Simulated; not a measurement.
GaCl3 (started from an entry of an open crystallographic database) at its r2SCAN+rVV10 geometry, run at 3 levels of theory. Spin-unpolarised throughout; all numbers are computed.

The r2SCAN input:
```yaml
crystal:
  lattice:
    - [5.9613920092, -3.3734719131, 0.0200294347]
    - [5.9613920092, 3.3734719131, 0.0200294347]
    - [-4.0850022896, 0.0, 5.6320488958]
  atoms:
    - { symbol: Ga, position: [0.3401276766, 0.3401276766, 0.7675235318] }
    - { symbol: Ga, position: [0.6598723234, 0.6598723234, 0.2324764682] }
    - { symbol: Cl, position: [0.2585897951, 0.7414102049, 0.0] }
    - { symbol: Cl, position: [0.7414102049, 0.2585897951, 0.0] }
    - { symbol: Cl, position: [0.3065609443, 0.3065609443, 0.4318482015] }
    - { symbol: Cl, position: [0.6934390557, 0.6934390557, 0.5681517985] }
    - { symbol: Cl, position: [0.1764502295, 0.1764502295, 0.8030270705] }
    - { symbol: Cl, position: [0.8235497705, 0.8235497705, 0.1969729295] }
kpoints:
  mp_grid: { grid: [6, 6, 6] }
  band_path:
    path:
      - [0.0, 0.0, 0.0]
      - [0.3715799624, -0.3715799624, 0.0]
      - [0.6284200376, 0.3715799624, 0.0]
      - [0.5, 0.5, 0.0]
      - [0.0, 0.0, 0.5]
      - [0.2498197468, -0.2498197468, 0.5]
      - [-0.2498197468, -0.7501802532, 0.5]
      - [-0.5, -0.5, 0.5]
      - [0.0, -0.5, 0.5]
      - [0.083333, 0.083333, 0.114583]
    npoints: 1
hamiltonian:
  xc: r2scan
scf:
  occupations: { method: fixed }
  n_extra_bands: 6
output:
  forces: true
  stress: true
  eigenvalues: true
```

Main results, then, where recorded, the levels near the gap in eV from the Fermi energy (columns number the bands from 0), one row a point of the path (Γ, C, C₂, Y₂, M₂, D, D₂, A, L₂, (0.083, 0.083, 0.115)):
```
Crystal: 8 atoms, lattice volume = 227.080 Å³
Symmetry: 4 space group operations
Space group: C2/m (ITA 12)
```
```
Basis set: ecut = 500 eV, 5781 PW (Γ)
Bands: 40, of which v1, the nominal top of the filled ones, is band 34 counted from 1 (33 counted from 0)
k-points: 68 of 216
Free energy (F): -14092.138537 eV
Fermi energy:    0.089207 eV
--- Forces (eV/Å), atoms counted from 1 ---
  atom   1  Ga    -0.00736      0.00000    -0.00238
  atom   2  Ga      0.00736      0.00000      0.00238
  atom   3  Cl      0.00000    -0.02455      0.00000
  atom   4  Cl      0.00000      0.02455      0.00000
  atom   5  Cl    -0.00630      0.00000      0.01962
  atom   6  Cl      0.00630      0.00000    -0.01962
  atom   7  Cl      0.02122      0.00000    -0.00646
  atom   8  Cl    -0.02122      0.00000      0.00646
--- Stress (GPa, compression-positive) ---
        0.589293       0.000000       0.027148
        0.000000       0.619409       0.000000
        0.027147       0.000000       0.607340
  P = ⅓ Tr σ = 0.6053 GPa (6.053 kbar)
```
```tsv
band_30	band_31	band_32	band_33	band_34	band_35	band_36
-0.308	-0.121	-0.083	-0.010	4.748	4.997	6.661
-0.427	-0.284	-0.215	-0.084	5.434	5.662	7.157
-0.427	-0.284	-0.215	-0.084	5.434	5.662	7.157
-0.430	-0.281	-0.124	-0.048	5.412	5.661	7.421
-0.546	-0.300	-0.172	-0.049	5.382	5.392	7.395
-0.431	-0.423	-0.276	-0.171	5.441	5.608	6.806
-0.431	-0.423	-0.276	-0.171	5.441	5.608	6.806
-0.320	-0.245	-0.203	-0.115	5.109	5.408	6.891
-0.450	-0.384	-0.210	-0.182	5.430	5.650	6.900
-0.470	-0.176	-0.109	0.004	4.969	5.115	6.897
```

r2SCAN gives an indirect gap of 4.74 eV, from k = (0.083, 0.083, 0.115) to Γ; the least direct gap is 4.76 eV at Γ. Least and direct gap differ so little that the kind isn't settled.

Task: In the first input these blocks are replaced (the band path and keys that only write files left aside):
```yaml
kpoints:
  mp_grid: { grid: [4, 4, 4] }
hamiltonian:
  xc: hse06
```
What comes out?

Result:
```
Basis set: ecut = 420 eV, 4469 PW (Γ)
Bands: 40, of which v1, the nominal top of the filled ones, is band 34 counted from 1 (33 counted from 0)
k-points: 24 of 64
Exchange kernel: α = 0.2500, screened, ω = 0.2079 Å⁻¹, Wigner–Seitz truncation, v(0) = 1046.8982 eV·Å³, q-mesh 4×4×4
hybrid outer 1: dexx = +2.373e-2 eV, tail = 6.91e-5 eV
hybrid outer 2: dexx = +1.157e-6 eV, tail = 2.62e-8 eV, Δε = 2.47e-3 eV, ΔF = 2.63e-3 eV/Å
Free energy (F): -14057.048210 eV
Fermi energy:    -0.500902 eV
--- Forces (eV/Å), atoms counted from 1 ---
  atom   1  Ga      0.00237      0.00000      0.00109
  atom   2  Ga    -0.00237      0.00000    -0.00109
  atom   3  Cl      0.00000    -0.09300      0.00000
  atom   4  Cl      0.00000      0.09300      0.00000
  atom   5  Cl      0.00342      0.00000      0.05319
  atom   6  Cl    -0.00342      0.00000    -0.05319
  atom   7  Cl      0.03177      0.00000    -0.02065
  atom   8  Cl    -0.03177      0.00000      0.02065
--- Stress (GPa, compression-positive) ---
        1.064023       0.000000       0.027497
        0.000000       1.143101       0.000000
        0.027497       0.000000       1.120127
  P = ⅓ Tr σ = 1.1091 GPa (11.091 kbar)
```
```tsv
band_30	band_31	band_32	band_33	band_34	band_35	band_36
-0.306	-0.137	-0.080	0.000	5.624	5.986	7.517
-0.450	-0.305	-0.231	-0.090	6.462	6.672	8.028
-0.450	-0.305	-0.231	-0.090	6.462	6.672	8.028
-0.460	-0.294	-0.135	-0.053	6.435	6.675	8.317
-0.581	-0.324	-0.178	-0.062	6.354	6.415	8.272
-0.452	-0.451	-0.291	-0.191	6.471	6.607	7.650
-0.452	-0.451	-0.291	-0.191	6.471	6.607	7.650
-0.333	-0.272	-0.202	-0.135	6.105	6.372	7.770
-0.474	-0.396	-0.222	-0.200	6.462	6.652	7.750
-0.472	-0.192	-0.119	0.007	5.876	6.108	7.761
```
HSE06 gives an indirect gap of 5.617 eV, from k = (0.083, 0.083, 0.115) to Γ; the least direct gap is 5.624 eV at Γ. Least and direct gap differ so little that the kind isn't settled. The mean pressure at these positions is +1.1 GPa, compression counted positive. The stress of a hybrid is loosely converged here.

PBE0. Against the first input these blocks differ (the band path and keys that only write files left aside):
```yaml
kpoints:
  mp_grid: { grid: [4, 4, 4] }
hamiltonian:
  xc: pbe0
```

```
Basis set: ecut = 420 eV, 4469 PW (Γ)
Bands: 40, of which v1, the nominal top of the filled ones, is band 34 counted from 1 (33 counted from 0)
k-points: 24 of 64
Exchange kernel: α = 0.2500, full range, Wigner–Seitz truncation, v(0) = 20644.1915 eV·Å³, q-mesh 4×4×4
hybrid outer 1: dexx = +3.153e-2 eV, tail = 8.65e-5 eV
hybrid outer 2: dexx = +1.732e-6 eV, tail = 3.81e-8 eV, Δε = 2.63e-3 eV, ΔF = 4.15e-3 eV/Å
Free energy (F): -14058.386099 eV
Fermi energy:    -0.898646 eV
--- Forces (eV/Å), atoms counted from 1 ---
  atom   1  Ga      0.00105      0.00000    -0.00043
  atom   2  Ga    -0.00105      0.00000      0.00043
  atom   3  Cl      0.00000    -0.10874      0.00000
  atom   4  Cl      0.00000      0.10874      0.00000
  atom   5  Cl    -0.00773      0.00000      0.06787
  atom   6  Cl      0.00773      0.00000    -0.06787
  atom   7  Cl      0.05221      0.00000    -0.02223
  atom   8  Cl    -0.05221      0.00000      0.02223
--- Stress (GPa, compression-positive) ---
        0.970421       0.000000       0.033822
        0.000000       1.070987       0.000000
        0.033822       0.000000       1.035848
  P = ⅓ Tr σ = 1.0258 GPa (10.258 kbar)
```
```tsv
band_30	band_31	band_32	band_33	band_34	band_35	band_36
-0.308	-0.142	-0.082	0.000	6.365	6.743	8.267
-0.458	-0.311	-0.238	-0.094	7.226	7.433	8.784
-0.458	-0.311	-0.238	-0.094	7.226	7.433	8.784
-0.471	-0.299	-0.139	-0.057	7.200	7.437	9.077
-0.591	-0.332	-0.182	-0.067	7.111	7.179	9.033
-0.459	-0.459	-0.297	-0.198	7.235	7.367	8.402
-0.459	-0.459	-0.297	-0.198	7.235	7.367	8.402
-0.338	-0.280	-0.205	-0.141	6.865	7.127	8.524
-0.481	-0.402	-0.227	-0.207	7.226	7.412	8.503
-0.476	-0.198	-0.123	0.006	6.623	6.867	8.515
```

With PBE0 the valence top lies at k = (0.083, 0.083, 0.115) and the conduction bottom at Γ, 6.36 eV higher; the smallest vertical gap, at Γ, is 6.37 eV. Least and direct gap differ so little that the kind isn't settled. The mean pressure at these positions is +1.0 GPa, compression counted positive. The stress of a hybrid is loosely converged here.

The hybrids run on coarser meshes, which limits their stresses and small splittings of levels.

Totals of different functionals can't be compared.

Spin-orbit coupling is left out.

Run times: 6 timed runs behind this (inputs of 8 atoms) needed 18 s to 1.8 min of wall time each (median 55 s), on 2 threads of AMD EPYC 7R13 (Zen 3), plus one NVIDIA H100 GPU for 2 of the runs. Among them: PBE band structure, 18 s on 2 threads; r2SCAN single point, 28 s on 2 threads; PBE0 single point, 81 s on one NVIDIA H100 GPU, with 2 threads; HSE06 single point, 88 s on one NVIDIA H100 GPU, with 2 threads; r2SCAN+rVV10 relaxation, 1.8 min on 2 threads. Launch command of the longest: `dft run input.yaml --threads 2 --pin off --max-ram 29491MiB --backend cpu --events-out ev --progress --plain --runs-dir out`. The times give a sense of scale, and aren't a controlled comparison. The hosts were shared, and the program was a development build.
